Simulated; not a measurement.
**How far is PAW off for LiAg?**

```
CELL_PARAMETERS angstrom
3.16800 0.00000 0.00000
0.00000 3.16800 0.00000
0.00000 0.00000 3.16800
ATOMIC_POSITIONS crystal
Li 0.00000 0.00000 0.00000
Ag 0.50000 0.50000 0.50000
```

Atom numbers follow the list: Li1, Ag2.

The cell is COD entry 9008815, as deposited and not checked against the literature; nothing was relaxed.

Levels of theory: DFT, PBE, PAW with the program's default frozen-core files, fully relativistic files with spin-orbit coupling; DFT, PBE, all-electron LAPW, Dirac equation with spin-orbit coupling.

For PAW: a Γ-centred 13×13×13 k mesh, Fermi–Dirac smearing of 0.05 eV, cutoff 420 eV, no spin polarisation. LAPW targets a basis error of 0.5 meV/atom. The runs share mesh, smearing and spin set-up. Plane-wave (PAW) pressures include the program's estimate of the Pulay term.

Stress and pressure are positive in compression.

Levels count from the Fermi level.

| quantity | PAW | LAPW |
| --- | --- | --- |
| pressure (GPa) | 0.30 | 0.31 |
| highest filled level at Γ (eV) | -3.694 | -3.695 |
| lowest empty level at Γ (eV) | 6.616 | 6.616 |
| highest filled level at X (eV) | -1.368 | -1.366 |
| lowest empty level at X (eV) | 11.343 | 11.344 |

Run times: of two timed runs behind this (inputs of 2 atoms), the shorter took 11 s of wall time and the longer 46 s, on one thread (processor not recorded). Launch command: `dft run input.yaml --threads 1 --pin off --max-ram 2048MiB --backend cpu --events-out ev --progress --plain --runs-dir out`. The program was a development build.
